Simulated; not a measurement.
# LuH2 (fluorite): zero-pressure volume and bulk modulus with r²SCAN + rVV10

Aim: take the cell of LuH2 (fluorite) to zero pressure with r²SCAN + rVV10, then fit an equation of state.

Program: an electronic-structure code. Level of theory: DFT r²SCAN + rVV10, scalar-relativistic, plane waves, PAW. These are calculated values, not measurements.

**Experimental background.**

From “Stabilization of High‐Pressure Phase of Face‐Centered Cubic Lutetium Trihydride at Ambient Conditions”, 2024, pmc:11304239, for a powder of LuH2: lattice constant a 5.036 ± 0.001 Å.

The runs below are set against these values where they give the same quantity.

### 1 The starting structure

The structure is cubic, space group Fm-3m (No. 225). The conventional cell has a = 5.033 Å, b = 5.033 Å, c = 5.033 Å, α = 90.00°, β = 90.00°, γ = 90.00°. Around Lu (site symmetry m-3m) lie 8 H at 2.18 Å. H (site symmetry -43m) has 4 Lu at 2.18 Å as nearest neighbours.

As a file:

```cif
data_structure
_symmetry_space_group_name_H-M 'Fm-3m'
_symmetry_Int_Tables_number 225
_cell_length_a 5.0330
_cell_length_b 5.0330
_cell_length_c 5.0330
_cell_angle_alpha 90.000
_cell_angle_beta 90.000
_cell_angle_gamma 90.000
_cell_volume 127.49
loop_
_atom_site_label
_atom_site_type_symbol
_atom_site_symmetry_multiplicity
_atom_site_Wyckoff_symbol
_atom_site_fract_x
_atom_site_fract_y
_atom_site_fract_z
_atom_site_occupancy
Lu1 Lu 4 a 0.00000 0.00000 0.00000 1
H1 H 8 c 0.25000 0.75000 0.75000 1
```

An earlier run on this cell at PBE gave -0.67 GPa at 10.624 Å³/atom (8×8×8 mesh), metallic.

### 2 At the given cell

input.yaml

```yaml
crystal:
  lattice:
    - [0.0, 2.5165015071, 2.5165015071]
    - [2.5165015071, 0.0, 2.5165015071]
    - [2.5165015071, 2.5165015071, 0.0]
  atoms:
    - { symbol: Lu, position: [0.0, 0.0, 0.0] }
    - { symbol: H, position: [0.25, 0.25, 0.25] }
    - { symbol: H, position: [0.75, 0.75, 0.75] }
basis:
  ecutwfc: 500
  ecutrho_ratio: 4
kpoints:
  mp_grid: { grid: [8, 8, 8] }
hamiltonian:
  xc: r2scan
  dispersion: rvv10
scf:
  occupations: { method: gaussian, width: 0.05 }
output:
  forces: true
  stress: true
  eigenvalues: true
```

Launch:

```bash
dft run input.yaml --threads 4 --pin off --max-ram 6144MiB --backend cpu --events-out ev --progress --plain --runs-dir out
```

Output, cut to the lines that bear on the results:

```text
Warning: RAYON_NUM_THREADS=4 ignored (pool sized by the plan → 4); use --threads N
[...]
Pseudopotentials: kind: paw
Pseudopotential: Lu, paw, valence charge 25, recommended cutoff 500 eV (meta_gga), Lu.paw
Pseudopotential: H, paw, valence charge 1, recommended cutoff 500 eV (meta_gga), H.paw
Functional definition: r2SCAN+rVV10
[...]
Crystal: 3 atoms, lattice volume = 31.873 Å³
Basis set: ecut = 500 eV, 869 PW (Γ), exchange–correlation on 108×108×108 points (64 copies of the dense FFT grid, shifted against one another)
Bands: 18, of which v1, the nominal top of the filled ones, is band 14 counted from 1 (13 counted from 0)
Symmetry: 48 space group operations
Space group: Fm-3m (ITA 225), of the structure as read, at distance tolerance 3.2e-5 Å
k-points: 29 of 512
[...]
rVV10 density: all electrons in the spheres
[...]
SCF iter   1: F=—  HF=-14775.036172 eV  |F-HF|=—  |Δ(HF+E_count)|=         —  Δρ=8.78e-3  dr2=1.57e-2  dr2_τ=2.13e-2  ethr=1.77e-3  ⟨swp⟩=5.0  Hψ=2452  notcnv=0
[...]
SCF iter   7: F=-14775.047165 eV  HF=-14775.047165 eV  |F-HF|=1.27e-8  |Δ(HF+E_count)|=   1.77e-7  Δρ=8.63e-6  dr2=1.19e-8  dr2_τ=1.43e-9  ethr=3.70e-10  ⟨swp⟩=6.7  Hψ=2852  notcnv=0
[...]
SCF converged after 7 iterations
Free energy (F): -14775.047165 eV
[...]
E sigma→0 (E₀):  -14775.045480 eV
Entropy (-TS):   -0.003371 eV (-1.124 meV/atom)
Fermi energy:    13.409788 eV
[...]
--- Forces (eV/Å), atoms counted from 1 ---
  atom   1  Lu     0.00000000    -0.00000000    -0.00000000
  atom   2  H     -0.00000000     0.00000000     0.00000000
  atom   3  H     -0.00000000    -0.00000000    -0.00000000
[...]
--- Stress (GPa, compression-positive) ---
       -3.125068      -0.000000       0.000000
        0.000000      -3.125068      -0.000000
       -0.000000       0.000000      -3.125068
  P = ⅓ Tr σ = -3.1251 GPa (-31.251 kbar)
--- Band table (eV; the first three rows and the last of 29) ---
  k-point 0: bands = ["-44.5935", "-14.4761", "-14.4761", "-14.4761", "3.5066", "7.8799", "8.2345", "8.2345", "8.2345", "8.3074", "8.3074", "8.3074", "12.4213", "14.9095", "14.9095", "14.9095", "17.8418", "17.8418"]
[...]
```

Wall time 1.4 s (4 threads of Arm Neoverse V1, shared host); peak memory 0.4 GiB.

This gives: volume 10.624 Å³/atom, pressure -3.13 GPa, metallic.

### 3 Stepping to 10.403 Å³/atom

Changes to input.yaml since step 2:

```diff
@@ -2,5 +2,5 @@
   lattice:
-    - [0.0, 2.5165015071, 2.5165015071]
-    - [2.5165015071, 0.0, 2.5165015071]
-    - [2.5165015071, 2.5165015071, 0.0]
+    - [0.0, 2.4989026341, 2.4989026341]
+    - [2.4989026341, 0.0, 2.4989026341]
+    - [2.4989026341, 2.4989026341, 0.0]
   atoms:
```

Launch:

```bash
dft run input.yaml --threads 4 --pin off --max-ram 6144MiB --backend cpu --events-out ev --progress --plain --runs-dir out
```

Output, cut to the lines that bear on the results:

```text
Warning: RAYON_NUM_THREADS=4 ignored (pool sized by the plan → 4); use --threads N
[...]
[... 4 set-up lines as earlier in the session ...]
[...]
Crystal: 3 atoms, lattice volume = 31.209 Å³
Basis set: ecut = 500 eV, 821 PW (Γ), exchange–correlation on 108×108×108 points (64 copies of the dense FFT grid, shifted against one another)
Bands: 18, of which v1, the nominal top of the filled ones, is band 14 counted from 1 (13 counted from 0)
[... 1 set-up line as earlier in the session ...]
Space group: Fm-3m (ITA 225), of the structure as read, at distance tolerance 3.1e-5 Å
k-points: 29 of 512
[...]
rVV10 density: all electrons in the spheres
[...]
SCF iter   7: F=-14775.056224 eV  HF=-14775.056224 eV  |F-HF|=2.61e-8  |Δ(HF+E_count)|=   1.73e-7  Δρ=1.06e-5  dr2=1.80e-8  dr2_τ=2.85e-9  ethr=3.70e-10  ⟨swp⟩=7.2  Hψ=3131  notcnv=0
[...]
SCF converged after 7 iterations
Free energy (F): -14775.056224 eV
[...]
E sigma→0 (E₀):  -14775.054533 eV
Entropy (-TS):   -0.003382 eV (-1.127 meV/atom)
Fermi energy:    13.707116 eV
[...]
--- Forces (eV/Å), atoms counted from 1 ---
  atom   1  Lu     0.00000000    -0.00000000     0.00000000
  atom   2  H      0.00000000     0.00000000     0.00000000
  atom   3  H      0.00000000     0.00000000    -0.00000000
[...]
--- Stress (GPa, compression-positive) ---
       -1.211837      -0.000000      -0.000000
        0.000000      -1.211837       0.000000
       -0.000000       0.000000      -1.211837
  P = ⅓ Tr σ = -1.2118 GPa (-12.118 kbar)
--- Band table (eV; the first three rows and the last of 29) ---
  k-point 0: bands = ["-44.2187", "-14.0950", "-14.0950", "-14.0950", "3.7257", "8.2246", "8.6046", "8.6046", "8.6046", "8.6818", "8.6818", "8.6818", "12.7769", "15.2332", "15.2332", "15.2332", "18.2344", "18.2344"]
[...]
```

Wall time 1.4 s (4 threads of Arm Neoverse V1, shared host); peak memory 0.4 GiB.

Read off: volume 10.403 Å³/atom, pressure -1.21 GPa, metallic.

### 4 Stepping to 10.275 Å³/atom

Changes to input.yaml since step 3:

```diff
@@ -2,5 +2,5 @@
   lattice:
-    - [0.0, 2.4989026341, 2.4989026341]
-    - [2.4989026341, 0.0, 2.4989026341]
-    - [2.4989026341, 2.4989026341, 0.0]
+    - [0.0, 2.4886180892, 2.4886180892]
+    - [2.4886180892, 0.0, 2.4886180892]
+    - [2.4886180892, 2.4886180892, 0.0]
   atoms:
```

Launch:

```bash
dft run input.yaml --threads 4 --pin off --max-ram 6144MiB --backend cpu --events-out ev --progress --plain --runs-dir out
```

Output, cut to the lines that bear on the results:

```text
Warning: RAYON_NUM_THREADS=4 ignored (pool sized by the plan → 4); use --threads N
[...]
[... 4 set-up lines as earlier in the session ...]
[...]
Crystal: 3 atoms, lattice volume = 30.825 Å³
Basis set: ecut = 500 eV, 749 PW (Γ), exchange–correlation on 108×108×108 points (64 copies of the dense FFT grid, shifted against one another)
Bands: 18, of which v1, the nominal top of the filled ones, is band 14 counted from 1 (13 counted from 0)
[... 2 set-up lines as earlier in the session ...]
k-points: 29 of 512
[...]
rVV10 density: all electrons in the spheres
[...]
SCF iter   7: F=-14775.057714 eV  HF=-14775.057714 eV  |F-HF|=3.08e-8  |Δ(HF+E_count)|=   4.43e-7  Δρ=1.20e-5  dr2=2.34e-8  dr2_τ=2.99e-9  ethr=3.70e-10  ⟨swp⟩=7.3  Hψ=3259  notcnv=0
[...]
SCF converged after 7 iterations
Free energy (F): -14775.057714 eV
[...]
E sigma→0 (E₀):  -14775.056019 eV
Entropy (-TS):   -0.003389 eV (-1.130 meV/atom)
Fermi energy:    13.884371 eV
[...]
--- Forces (eV/Å), atoms counted from 1 ---
  atom   1  Lu     0.00000000    -0.00000000     0.00000000
  atom   2  H      0.00000000     0.00000000    -0.00000000
  atom   3  H      0.00000000     0.00000000    -0.00000000
[...]
--- Stress (GPa, compression-positive) ---
       -0.013195      -0.000000       0.000000
       -0.000000      -0.013195       0.000000
       -0.000000      -0.000000      -0.013195
  P = ⅓ Tr σ = -0.0132 GPa (-0.132 kbar)
--- Band table (eV; the first three rows and the last of 29) ---
  k-point 0: bands = ["-43.9961", "-13.8685", "-13.8685", "-13.8685", "3.8574", "8.4287", "8.8243", "8.8243", "8.8243", "8.9043", "8.9043", "8.9043", "12.9896", "15.4260", "15.4260", "15.4260", "18.4681", "18.4681"]
[...]
```

Run time: 1.4 s. Hardware: 4 threads of Arm Neoverse V1, shared host; peak memory 0.4 GiB.

In short: volume 10.275 Å³/atom, pressure -0.01 GPa, metallic.

### 5 Volume × 0.98 of the new zero

Changes to input.yaml since step 4:

```diff
@@ -2,5 +2,5 @@
   lattice:
-    - [0.0, 2.4886180892, 2.4886180892]
-    - [2.4886180892, 0.0, 2.4886180892]
-    - [2.4886180892, 2.4886180892, 0.0]
+    - [0.0, 2.4719154511, 2.4719154511]
+    - [2.4719154511, 0.0, 2.4719154511]
+    - [2.4719154511, 2.4719154511, 0.0]
   atoms:
```

Launch:

```bash
dft run input.yaml --threads 4 --pin off --max-ram 6144MiB --backend cpu --events-out ev --progress --plain --runs-dir out
```

Output, cut to the lines that bear on the results:

```text
Warning: RAYON_NUM_THREADS=4 ignored (pool sized by the plan → 4); use --threads N
[...]
[... 4 set-up lines as earlier in the session ...]
[...]
Crystal: 3 atoms, lattice volume = 30.209 Å³
Basis set: ecut = 500 eV, 749 PW (Γ), exchange–correlation on 108×108×108 points (64 copies of the dense FFT grid, shifted against one another)
Bands: 18, of which v1, the nominal top of the filled ones, is band 14 counted from 1 (13 counted from 0)
[... 2 set-up lines as earlier in the session ...]
k-points: 29 of 512
[...]
rVV10 density: all electrons in the spheres
[...]
SCF iter   8: F=-14775.053798 eV  HF=-14775.053798 eV  |F-HF|=4.27e-9  |Δ(HF+E_count)|=   3.62e-8  Δρ=5.02e-6  dr2=6.40e-9  dr2_τ=1.71e-10  ethr=1.42e-10  ⟨swp⟩=3.0  Hψ=2156  notcnv=0
[...]
SCF converged after 8 iterations
Free energy (F): -14775.053798 eV
[...]
E sigma→0 (E₀):  -14775.052099 eV
Entropy (-TS):   -0.003399 eV (-1.133 meV/atom)
Fermi energy:    14.177938 eV
[...]
--- Forces (eV/Å), atoms counted from 1 ---
  atom   1  Lu     0.00000000    -0.00000000     0.00000000
  atom   2  H     -0.00000000    -0.00000000     0.00000000
  atom   3  H      0.00000000    -0.00000000    -0.00000000
[...]
--- Stress (GPa, compression-positive) ---
        2.067783      -0.000000       0.000000
       -0.000000       2.067783       0.000000
        0.000000       0.000000       2.067783
  P = ⅓ Tr σ = 2.0678 GPa (20.678 kbar)
--- Band table (eV; the first three rows and the last of 29) ---
  k-point 0: bands = ["-43.6293", "-13.4944", "-13.4944", "-13.4944", "4.0771", "8.7646", "9.1867", "9.1867", "9.1867", "9.2712", "9.2712", "9.2712", "13.3424", "15.7445", "15.7445", "15.7445", "18.8544", "18.8544"]
[...]
```

Run time: 1.5 s. Hardware: 4 threads of Arm Neoverse V1, shared host; peak memory 0.39 GiB.

Result: volume 10.070 Å³/atom, pressure 2.07 GPa, a metal on this mesh.

### 6 Volume × 1.02 of the new zero

Changes to input.yaml since step 5:

```diff
@@ -2,5 +2,5 @@
   lattice:
-    - [0.0, 2.4719154511, 2.4719154511]
-    - [2.4719154511, 0.0, 2.4719154511]
-    - [2.4719154511, 2.4719154511, 0.0]
+    - [0.0, 2.505099484, 2.505099484]
+    - [2.505099484, 0.0, 2.505099484]
+    - [2.505099484, 2.505099484, 0.0]
   atoms:
```

Launch:

```bash
dft run input.yaml --threads 4 --pin off --max-ram 6144MiB --backend cpu --events-out ev --progress --plain --runs-dir out
```

Output, cut to the lines that bear on the results:

```text
Warning: RAYON_NUM_THREADS=4 ignored (pool sized by the plan → 4); use --threads N
[...]
[... 4 set-up lines as earlier in the session ...]
[...]
Crystal: 3 atoms, lattice volume = 31.442 Å³
Basis set: ecut = 500 eV, 821 PW (Γ), exchange–correlation on 108×108×108 points (64 copies of the dense FFT grid, shifted against one another)
Bands: 18, of which v1, the nominal top of the filled ones, is band 14 counted from 1 (13 counted from 0)
[... 2 set-up lines as earlier in the session ...]
k-points: 29 of 512
[...]
rVV10 density: all electrons in the spheres
[...]
SCF iter   7: F=-14775.053975 eV  HF=-14775.053975 eV  |F-HF|=2.28e-8  |Δ(HF+E_count)|=   9.31e-8  Δρ=1.07e-5  dr2=1.90e-8  dr2_τ=2.89e-9  ethr=3.70e-10  ⟨swp⟩=7.0  Hψ=3038  notcnv=0
[...]
SCF converged after 7 iterations
Free energy (F): -14775.053975 eV
[...]
E sigma→0 (E₀):  -14775.052286 eV
Entropy (-TS):   -0.003378 eV (-1.126 meV/atom)
Fermi energy:    13.601565 eV
[...]
--- Forces (eV/Å), atoms counted from 1 ---
  atom   1  Lu     0.00000000    -0.00000000    -0.00000000
  atom   2  H      0.00000000     0.00000000    -0.00000000
  atom   3  H      0.00000000     0.00000000     0.00000000
[...]
--- Stress (GPa, compression-positive) ---
       -1.904909      -0.000000      -0.000000
       -0.000000      -1.904909       0.000000
        0.000000       0.000000      -1.904909
  P = ⅓ Tr σ = -1.9049 GPa (-19.049 kbar)
--- Band table (eV; the first three rows and the last of 29) ---
  k-point 0: bands = ["-44.3514", "-14.2301", "-14.2301", "-14.2301", "3.6476", "8.1025", "8.4734", "8.4734", "8.4734", "8.5491", "8.5491", "8.5491", "12.6505", "15.1183", "15.1183", "15.1183", "18.0951", "18.0951"]
[...]
```

It took 1.4 s on 4 threads of Arm Neoverse V1, shared host; peak memory 0.4 GiB.

This gives: volume 10.481 Å³/atom, pressure -1.90 GPa, no gap.

### 7 Volume × 0.96 of the new zero

Changes to input.yaml since step 6:

```diff
@@ -2,5 +2,5 @@
   lattice:
-    - [0.0, 2.505099484, 2.505099484]
-    - [2.505099484, 0.0, 2.505099484]
-    - [2.505099484, 2.505099484, 0.0]
+    - [0.0, 2.454983992, 2.454983992]
+    - [2.454983992, 0.0, 2.454983992]
+    - [2.454983992, 2.454983992, 0.0]
   atoms:
```

Launch:

```bash
dft run input.yaml --threads 4 --pin off --max-ram 6144MiB --backend cpu --events-out ev --progress --plain --runs-dir out
```

Output, cut to the lines that bear on the results:

```text
Warning: RAYON_NUM_THREADS=4 ignored (pool sized by the plan → 4); use --threads N
[...]
[... 4 set-up lines as earlier in the session ...]
[...]
Crystal: 3 atoms, lattice volume = 29.592 Å³
Basis set: ecut = 500 eV, 749 PW (Γ), exchange–correlation on 108×108×108 points (64 copies of the dense FFT grid, shifted against one another)
Bands: 18, of which v1, the nominal top of the filled ones, is band 14 counted from 1 (13 counted from 0)
[... 2 set-up lines as earlier in the session ...]
k-points: 29 of 512
[...]
rVV10 density: all electrons in the spheres
[...]
SCF iter   7: F=-14775.041526 eV  HF=-14775.041526 eV  |F-HF|=2.65e-8  |Δ(HF+E_count)|=   2.68e-7  Δρ=1.12e-5  dr2=2.77e-8  dr2_τ=2.08e-9  ethr=3.70e-10  ⟨swp⟩=8.4  Hψ=3449  notcnv=0
[...]
SCF converged after 7 iterations
Free energy (F): -14775.041526 eV
[...]
E sigma→0 (E₀):  -14775.039821 eV
Entropy (-TS):   -0.003409 eV (-1.136 meV/atom)
Fermi energy:    14.482743 eV
[...]
--- Forces (eV/Å), atoms counted from 1 ---
  atom   1  Lu     0.00000000    -0.00000000    -0.00000000
  atom   2  H      0.00000000    -0.00000000     0.00000000
  atom   3  H      0.00000000     0.00000000     0.00000000
[...]
--- Stress (GPa, compression-positive) ---
        4.359656       0.000000      -0.000000
        0.000000       4.359656      -0.000000
        0.000000       0.000000       4.359656
  P = ⅓ Tr σ = 4.3597 GPa (43.597 kbar)
--- Band table (eV; the first three rows and the last of 29) ---
  k-point 0: bands = ["-43.2503", "-13.1072", "-13.1072", "-13.1072", "4.3073", "9.1105", "9.5609", "9.5609", "9.5609", "9.6503", "9.6503", "9.6503", "13.7098", "16.0749", "16.0749", "16.0749", "19.2548", "19.2548"]
[...]
```

Run time: 1.4 s. Hardware: 4 threads of Arm Neoverse V1, shared host; peak memory 0.4 GiB.

Read off: volume 9.864 Å³/atom, pressure 4.36 GPa, no gap.

### 8 Volume × 1.04 of the new zero

Changes to input.yaml since step 7:

```diff
@@ -2,5 +2,5 @@
   lattice:
-    - [0.0, 2.454983992, 2.454983992]
-    - [2.454983992, 0.0, 2.454983992]
-    - [2.454983992, 2.454983992, 0.0]
+    - [0.0, 2.5213668196, 2.5213668196]
+    - [2.5213668196, 0.0, 2.5213668196]
+    - [2.5213668196, 2.5213668196, 0.0]
   atoms:
```

Launch:

```bash
dft run input.yaml --threads 4 --pin off --max-ram 6144MiB --backend cpu --events-out ev --progress --plain --runs-dir out
```

Output, cut to the lines that bear on the results:

```text
Warning: RAYON_NUM_THREADS=4 ignored (pool sized by the plan → 4); use --threads N
[...]
[... 4 set-up lines as earlier in the session ...]
[...]
Crystal: 3 atoms, lattice volume = 32.058 Å³
Basis set: ecut = 500 eV, 869 PW (Γ), exchange–correlation on 108×108×108 points (64 copies of the dense FFT grid, shifted against one another)
Bands: 18, of which v1, the nominal top of the filled ones, is band 14 counted from 1 (13 counted from 0)
[... 2 set-up lines as earlier in the session ...]
k-points: 29 of 512
[...]
rVV10 density: all electrons in the spheres
[...]
SCF iter   7: F=-14775.043250 eV  HF=-14775.043250 eV  |F-HF|=1.10e-8  |Δ(HF+E_count)|=   3.11e-7  Δρ=8.71e-6  dr2=1.31e-8  dr2_τ=1.37e-9  ethr=3.70e-10  ⟨swp⟩=7.0  Hψ=2978  notcnv=0
[...]
SCF converged after 7 iterations
Free energy (F): -14775.043250 eV
[...]
E sigma→0 (E₀):  -14775.041567 eV
Entropy (-TS):   -0.003367 eV (-1.122 meV/atom)
Fermi energy:    13.328890 eV
[...]
--- Forces (eV/Å), atoms counted from 1 ---
  atom   1  Lu     0.00000000    -0.00000000     0.00000000
  atom   2  H     -0.00000000    -0.00000000     0.00000000
  atom   3  H     -0.00000000    -0.00000000    -0.00000000
[...]
--- Stress (GPa, compression-positive) ---
       -3.624676       0.000000      -0.000000
        0.000000      -3.624676       0.000000
       -0.000000      -0.000000      -3.624676
  P = ⅓ Tr σ = -3.6247 GPa (-36.247 kbar)
--- Band table (eV; the first three rows and the last of 29) ---
  k-point 0: bands = ["-44.6958", "-14.5800", "-14.5800", "-14.5800", "3.4473", "7.7856", "8.1335", "8.1335", "8.1335", "8.2052", "8.2052", "8.2052", "12.3248", "14.8213", "14.8213", "14.8213", "17.7349", "17.7349"]
[...]
```

It took 1.4 s on 4 threads of Arm Neoverse V1, shared host; peak memory 0.4 GiB.

In short: volume 10.686 Å³/atom, pressure -3.62 GPa, metallic.

### 9 Energy and pressure against volume

Energies have the smearing extrapolated to zero and count from the lowest point.

| volume (Å³/atom) | energy (meV/atom) | pressure (GPa) |
| --- | --- | --- |
| 9.864 | 5.40 | 4.36 |
| 10.070 | 1.31 | 2.07 |
| 10.275 | 0.00 | -0.01 |
| 10.481 | 1.24 | -1.90 |
| 10.686 | 4.82 | -3.62 |

volume (Å³/atom), energy (meV/atom) and a bar:
```
     9.86        5.4 ##############################
    10.07        1.3 #######
    10.28        0.0 
    10.48        1.2 #######
    10.69        4.8 ###########################
```

### 10 What came out

| quantity | value |
| --- | --- |
| V0 | 10.275 Å³/atom |
| B0 | 99 GPa |
| gap on the mesh | none (metal) |
| time in all | 9.7 s |

What this shows: r²SCAN + rVV10 puts the minimum at 10.27 Å³/atom, -3.3 % from the cell given, which stood at -0.7 GPa under PBE, with a bulk modulus of 99 GPa. Against the measured lattice constant a of LuH2, 5.036 Å (powder; “Stabilization of High‐Pressure Phase of Face‐Centered Cubic Lutetium Trihydride at Ambient Conditions”, 2024, pmc:11304239), the calculated 4.977 Å is off by -1.2 %. 2 values of this kind are on record (5.033 to 5.036 Å); this one was drawn at random, those with a stated uncertainty first. The calculation is for 0 K without zero-point motion. Spin–orbit coupling is left out, though the cell holds Lu; it splits the 4f levels.
